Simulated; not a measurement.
Runs of the program on AgBr. It takes space group Fm-3m (No. 225, cubic). Conventional cell: a = 5.740 Å, b = 5.740 Å, c = 5.740 Å, α = 90.00°, β = 90.00°, γ = 90.00°. Ag (site symmetry m-3m) is surrounded by 6 Br at 2.87 Å. Br (site symmetry m-3m) has 6 Ag at 2.87 Å as nearest neighbours.

| task | level | potentials or basis | spin | U | cell | k mesh | cutoff (eV) | smearing | start of the occupations | double counting | hubbard projectors | moments locked | basis error allowed | gap on the mesh (eV) | pressure (GPa) |
| --- | --- | --- | --- | --- | --- | --- | --- | --- | --- | --- | --- | --- | --- | --- | --- |
| single point | PBE | all-electron LAPW, scalar-relativistic | off | - | as given | 6 × 6 × 6 | 187 | fermi-dirac 0.03 eV | - | - | - | - | 0.003 eV/atom | (a) | 2.3 |
| relaxation of cell and atoms | PBE+U | all-electron LAPW, non-relativistic | off | Ag d U = 4.5 eV | relaxed from: atoms moved at random, drawn with an rms of 0.15 Å | 8 × 8 × 8 | - | fixed | auto | fll | ortho-atomic | - | 0.001 eV/atom | 2.09 | 0.0 |
| atomic charges | r2SCAN | all-electron LAPW, scalar-relativistic | collinear, ferromagnetic start, moments held on the sites | - | as given | 8 × 8 × 8 | 214 | gaussian 0.1 eV | - | - | - | each atom's moment, at its start value | 0.001 eV/atom | (b) | - |
| electrostatic potential | revPBE+D4 | all-electron PAW datasets made for the crystal | off | - | volume scaled by 1.08 | 8 × 8 × 8 | 240 | fixed | - | - | - | - | - | 0.84 | -3.0 |

Estimate the missing entries.

(a) 0.67; (b) none.

Caveats: U is the effective U less J, on atomic orbitals that reach past the spheres (some runs); relativity is left out, which matters for the heavier elements (some runs); the SCF stop doesn't bound the stress (some runs); each atom's moment is held at its typed value, so this isn't a free magnetic state (some runs).

A k mesh can miss the band edges, and the runs leave out spin-orbit coupling on Ag, Br.

The runs don't all hold the same shells in valence.

Run times: 4 timed runs behind this (inputs of 2 atoms) took 2.1 s to 5.8 min of wall time each, on one thread of Intel Xeon 6975P-C (Granite Rapids). For example: PBE single point, 2.1 s; PBE+U cell relaxation, 5.8 min. Launch command: `dft run input.yaml --threads 1 --pin off --max-ram 2560MiB --backend cpu --events-out ev --progress --plain --runs-dir out`. The times give a sense of scale, and aren't a controlled comparison. The hosts were shared with other jobs. The program was a development build.
